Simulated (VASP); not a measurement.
A run of VASP 6.6.1 is set up as follows.

The input INCAR:

```
  PREC = Accurate
  ENCUT = 520
  EDIFF = 1E-6
  ISMEAR = 0
  SIGMA = 0.02
  LREAL = False
  LASPH = True
  NELM = 60
  ALGO = Fast
  ISIF = 2
  LWAVE = False
  LCHARG = False
  GGA = CA
  LOPTICS = True
  NBANDS = 66
  NEDOS = 2000
  CSHIFT = 0.05
```

Contents of KPOINTS:

```
regular mesh
0
Gamma
  7 7 4
```

Contents of POSCAR:

```
InAs
1.0
    4.3113997005      0.0000000000      0.0000000000
   -2.1556998503      3.7337816665      0.0000000000
    0.0000000000      0.0000000000      7.0887855800
In As
2 2
Direct
    0.3333333333      0.6666666667      0.0005881400
    0.6666666667      0.3333333333      0.5005881400
    0.3333333333      0.6666666667      0.3749118600
    0.6666666667      0.3333333333      0.8749118600
```

Potentials or basis: VASP PAW LDA potentials, release 64 (In_d, As).

Command:

```bash
$ cat potpaw_LDA.64/In_d/POTCAR potpaw_LDA.64/As/POTCAR > POTCAR
$ mpirun -np 1 vasp_std > vasp.out
```

(1) What does it give for the pressure?

(2) Estimate the band gap on the k mesh.

## Answers

(1) -2.2 GPa.

(2) none (metal or under the smearing width).

Caveat: this crystal is a semiconductor, whose small gap the functional closes, so the metal is an error of the method.

Run time: the VASP run behind this (4 atoms in its input) took 72 s on one MPI rank of Intel Xeon 6975P-C (Granite Rapids). The host was shared with other jobs.
